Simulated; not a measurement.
**What strain does to Zn2SeS (P-4m2)**

Zn2SeS (P-4m2) from a database structure, relaxed with r2SCAN. Space group P-4m2 (No. 115), tetragonal; conventional cell a = 3.909 Å, c = 5.523 Å, 21.10 Å³ an atom. Around Zn lie 2 S at 2.35 Å and 2 Se at 2.43 Å; around Se lie 4 Zn at 2.43 Å; around S lie 4 Zn at 2.35 Å.

The axes x, y and z are those of this cell:
```
CELL_PARAMETERS angstrom
3.90908 0.00000 0.00000
0.00000 3.90908 0.00000
0.00000 0.00000 5.52265
ATOMIC_POSITIONS crystal
Zn 0.50000 0.00000 0.76291
Zn 0.00000 0.50000 0.23709
Se 0.00000 0.00000 0.50000
S 0.50000 0.50000 0.00000
```

Unstrained: The PBE gap is direct at Γ: 1.616 eV. r2SCAN gives a direct gap of 2.168 eV at Γ. The HSE06 gap is direct at Γ: 2.771 eV. Meshes: PBE 6×6×6, r2SCAN 6×6×6, HSE06 4×4×4. Strains are changes of length per length, and xy shears are angles. After each strain the atoms were relaxed again with r2SCAN within the symmetry that the strain leaves, so tilts or polar shifts that break it weren't tested; points keep the names that they have in the unstrained zone. Calculated for a static, non-magnetic cell.

Changes of the least gap in eV (an overlap counts as a negative gap):
```csv
strain,volume change (%),space group,PBE,r2SCAN,HSE06,"energy rise, r2SCAN (meV/atom)"
"xy shear, engineering strain (angle) +5.1 %",-0.1,C222,-0.089,-0.091,-0.092,3.4
uniaxial +1.61 % along x,+1.6,Pmm2,-0.101,-0.106,-0.110,2.0
"epitaxial +0.44 % in the xy plane, free normal strain -0.50 %",+0.4,P-4m2,-0.003,-0.003,-0.003,0.2
isotropic +1.79 % on every length,+5.5,P-4m2,-0.208,-0.217,-0.227,12.6
```

Xy shear, engineering strain (angle) +5.1 %. HSE06: the gap goes from 2.771 to 2.679 eV (-0.092 eV); with r2SCAN the top three valence levels at Γ, grouped 2+1 from the top over 64 meV, become 1+1+1 over 183 meV. Stress change with r2SCAN, compression positive: xx -0.05, yy -0.05, zz +0.10, xy -1.03 GPa.

Uniaxial +1.61 % along x, other directions held. HSE06: the gap goes from 2.771 to 2.661 eV (-0.110 eV); with r2SCAN the top three valence levels at Γ, grouped 2+1 from the top over 64 meV, become 1+1+1 over 92 meV. Stress change with r2SCAN, compression positive: xx -1.93, yy -0.50, zz -0.90 GPa.

Epitaxial +0.44 % in the xy plane, free normal strain -0.50 %. HSE06: the gap goes from 2.771 to 2.768 eV (-0.003 eV); with r2SCAN the top three valence levels at Γ, grouped 2+1 from the top over 64 meV, become 2+1 over 28 meV. Stress change with r2SCAN, compression positive: xx -0.40, yy -0.40, zz -0.02 GPa.

Isotropic +1.79 % on every length. HSE06: the gap goes from 2.771 to 2.544 eV (-0.227 eV). Stress change with r2SCAN, compression positive: xx -3.39, yy -3.39, zz -3.38 GPa. For HSE06, dE_g/d ln V = -4.3 eV over this step.

Spin-orbit coupling is left out.

The meshes of the hybrids are coarse, so their gaps aren't converged to the digits shown.

The splittings at Γ are without spin-orbit coupling, which regroups them where it is of like size or larger.

Wall times with 4 atoms in the input: PBE single point (5 runs), 3.5 to 5.4 s each; r2SCAN single point (5 runs), 7.5 to 12 s each; HSE06 single point (5 runs), 41 to 55 s each. They ran on 4 threads of Arm Neoverse V2. Launch command: `dft run input.yaml --threads 4 --pin off --max-ram 4608MiB --backend cpu --events-out ev --progress --plain --runs-dir out`. Each time covers all that its run computed. The hosts were shared, so the times are rough. The program was a development build.
